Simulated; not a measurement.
# A run on CsH that went wrong

The input below was meant for crystalline CsH, with PBE, plane waves and PAW.

```yaml
crystal:
  lattice:
    - [0.0, 1.687016276, 1.687016276]
    - [1.687016276, 0.0, 1.687016276]
    - [1.687016276, 1.687016276, 0.0]
  atoms:
    - { symbol: Cs, position: [0.0, 0.0, 0.0] }
    - { symbol: H, position: [0.5, 0.5, 0.5] }
basis:
  ecutwfc: 420
kpoints:
  mp_grid: { grid: [8, 8, 8] }
hamiltonian:
  xc: pbe
scf:
  occupations: { method: gaussian, width: 0.1 }
output:
  forces: true
  stress: true
  eigenvalues: true
```

Output, shortened (HF is the Harris–Foulkes energy, dr2 the density residual in eV):

```text
Pseudopotential: Cs, paw, valence charge 9, recommended cutoff 420 eV (normal)
Pseudopotential: H, paw, valence charge 1, recommended cutoff 420 eV (normal)
Crystal: 2 atoms, lattice volume = 9.603 Å³
Basis set: ecut = 420 eV, 169 PW (Γ), exchange–correlation on 32×32×32 points (8 copies of the dense FFT grid, shifted against one another)
Bands: 9, of which v1, the nominal top of the filled ones, is band 5 counted from 1 (4 counted from 0)
Symmetry: 48 space group operations
Space group: Fm-3m (ITA 225), of the structure as read, at distance tolerance 2.1e-5 Å
k-points: 29 of 512
Initial density: superposition of atomic densities, corrected by the library's trained network
SCF iter   1: HF=-5659.241067 eV  Δρ=2.06e-1  dr2=2.18e0
SCF iter   2: HF=-5658.318076 eV  Δρ=6.43e-2  dr2=1.70e-1
SCF iter   3: HF=-5658.309120 eV  Δρ=9.62e-3  dr2=2.15e-3
SCF iter   4: HF=-5658.318937 eV  Δρ=1.09e-3  dr2=1.64e-5
SCF iter   5: HF=-5658.319047 eV  Δρ=1.52e-4  dr2=3.17e-7
SCF iter   6: F=-5658.319047 eV  HF=-5658.319047 eV  Δρ=7.20e-6  dr2=1.54e-9
SCF 1 converged in 6 iterations: F = -5658.319047 eV  dr2 = 1.54e-9
SCF converged after 6 iterations
Free energy (F): -5658.319047 eV
E sigma→0 (E₀):  -5658.315375 eV
Entropy (-TS):   -0.007345 eV (-3.673 meV/atom)
Fermi energy:    40.852005 eV
--- Forces (eV/Å), atoms counted from 1 ---
  atom   1  Cs    -0.00000000     0.00000000     0.00000000
  atom   2  H      0.00000000    -0.00000000    -0.00000000
--- Stress (GPa, compression-positive) ---
      962.823941       0.000000       0.000000
       -0.000000     962.823941       0.000000
       -0.000000       0.000000     962.823941
  P = ⅓ Tr σ = 962.8239 GPa (9628.239 kbar)
```

**Question.** The run finished without an error. What is wrong all the same?

**Answer.** The fault is lattice vectors converted from bohr twice. Every length is 0.529 of its true value, so the cell is crushed to 15 % of its volume. The cure is the vectors in angstrom.

The change to the input (which also takes the smearing of the reference run):

```diff
 crystal:
   lattice:
-    - [0.0, 1.687016276, 1.687016276]
-    - [1.687016276, 0.0, 1.687016276]
-    - [1.687016276, 1.687016276, 0.0]
+    - [0.0, 3.188, 3.188]
+    - [3.188, 0.0, 3.188]
+    - [3.188, 3.188, 0.0]
 scf:
-  occupations: { method: gaussian, width: 0.1 }
+  occupations: { method: gaussian, width: 0.02 }
```

Result of the mended run: a pressure of 0.26 GPa, a gap on the mesh of 2.33 eV. The faulty run's energy lay 14.32 eV per atom higher.

Of two timed runs behind this (PBE single point; inputs of 2 atoms), the shorter took 0.38 s of wall time and the longer 0.77 s, on 2 threads (processor not recorded). The program was a development build.
